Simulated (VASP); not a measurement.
K2PdCl4: single point with PBE+U

K2PdCl4:

```
K Pd Cl
1.0
     7.04000    0.00000    0.00000
     0.00000    7.04000    0.00000
     0.00000    0.00000    4.10000
K Pd Cl
2 1 4
Direct
  0.00000 0.50000 0.50000
  0.50000 0.00000 0.50000
  0.00000 0.00000 0.00000
  0.23000 0.23000 0.00000
  0.77000 0.23000 0.00000
  0.77000 0.77000 0.00000
  0.23000 0.77000 0.00000
```

```yaml
Program: VASP 6.6.1
Task: single point
Functional: PBE
Potentials_or_basis: VASP PAW PBE potentials, release 64 (K_sv, Pd, Cl)
Cutoff: 520 eV
k_mesh: 3 × 3 × 5
Occupations: gaussian, width 0.05 eV
Spin: collinear spin, zero start
Starting_moments: "[0.0, -0.0, 0.0, -0.0, -0.0, -0.0, -0.0] μB"
Hubbard_terms: Pd d U = 3.0 eV
Dipole_correction: no
Further_INCAR_settings: ALGO = Normal; EDIFF = 1e-07; NBANDS = 41
```

```
Pressure                                              : 1.5 GPa
Largest force                                         : 0.289 eV/Å
Band gap on the k mesh                                : 2.39 eV, indirect (least direct gap 2.40 eV)
Net moment                                            : 0.00 μB per cell
Valence electrons inside the program's atomic spheres : K 7.56; Pd 9.70; Cl 5.13
```

Forces on the atoms (eV/Å):
```
K    0.000  0.000  0.000
K    0.000  0.000  0.000
Pd   0.000  0.000  0.000
Cl   0.205  0.205  0.000
Cl  -0.205  0.205  0.000
Cl  -0.205 -0.205  0.000
Cl   0.205 -0.205  0.000
```

Stress tensor (GPa, compression positive):
```
1.78 0.00 0.00
0.00 1.78 0.00
0.00 0.00 0.93
```

Levels at points of the mesh, in eV from the valence-band top:
Spin up:
```csv
k point,band 26,band 27,band 28,band 29,band 30,band 31
"(0.00, 0.00, 0.00)",-0.35,-0.06,-0.06,2.93,4.82,6.23
```
Spin down:
```
           k point  band 24  band 25  band 26  band 27  band 28  band 29  band 30  band 31  band 32  band 33
(0.00, 0.00, 0.00)    -0.74    -0.74    -0.35    -0.06    -0.06     2.93     4.82     6.23     7.82     7.82
```

Eigenvalues of the final occupation matrices:
```
    site  spin  trace               eigenvalues
site 3 d     1   4.39  0.56 0.94 0.96 0.96 0.97
site 3 d     2   4.39  0.56 0.94 0.96 0.96 0.97
```

Run time: 76 s on 1 thread of Intel(R) Xeon(R) 6975P-C (Granite Rapids), on a shared host, peak memory 0.4 GiB.

Caveat: an odd mesh through Γ misses points on the zone boundary, where band edges often lie. The state reached can hang on the start; a lower one may exist.
